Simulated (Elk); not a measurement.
# NaF (Villiaumite) under changes of volume

One of the cells (12.487 Å³/atom); the others are scaled copies at fixed shape and fractional positions:

```
CELL_PARAMETERS angstrom
0.00000 2.32000 2.32000
2.32000 0.00000 2.32000
2.32000 2.32000 0.00000
ATOMIC_POSITIONS crystal
Na 0.00000 0.00000 0.00000
F 0.50000 0.50000 0.50000
```

- Program: Elk 11.2.3 (patched build)
- Functional: PBEsol
- Potentials or basis: APW+lo converged
- rgkmax: 10
- k mesh: 10 × 10 × 10
- Occupations: fermi-dirac, width 0.05 eV
- Spin: no spin polarisation

```tsv
volume (Å³/atom)	energy over the lowest point (meV/atom)	gap on the mesh (eV)
11.738	5.94	6.48
11.988	2.19	6.36
12.237	0.27	6.25
12.487	0.00	6.15
12.737	?	?
12.987	3.70	5.95
13.236	7.38	5.86
```

**Question.** What does the run at 12.737 Å³/atom give?

**Answer.** Energy over the lowest point 1.20 meV/atom; gap on the mesh 6.05 eV.

Worked out: A Birch-Murnaghan fit of order 3 (a polynomial in V^(-2/3)) to the other rows has its minimum at 12.41 Å³/atom with B0 = V·E''(V) = 48 GPa and B' = 4.5. It gives 1.19 meV/atom at 12.737 Å³/atom, against the run's 1.20. A straight line through the other rows of the gap, of slope -5.14 eV per unit of ln V (its deformation potential), gives 6.05 eV, against the run's 6.05.

Energies are extrapolated to zero smearing.

A mesh can miss the band edges.

Timing: 7 timed runs behind this (PBEsol equation of state; inputs of 2 atoms) needed 42 to 46 s of wall time each (median 43 s), on 2 threads of Arm Neoverse V2. Launch command: `OMP_NUM_THREADS=2 elk`. The hosts were shared with other jobs.
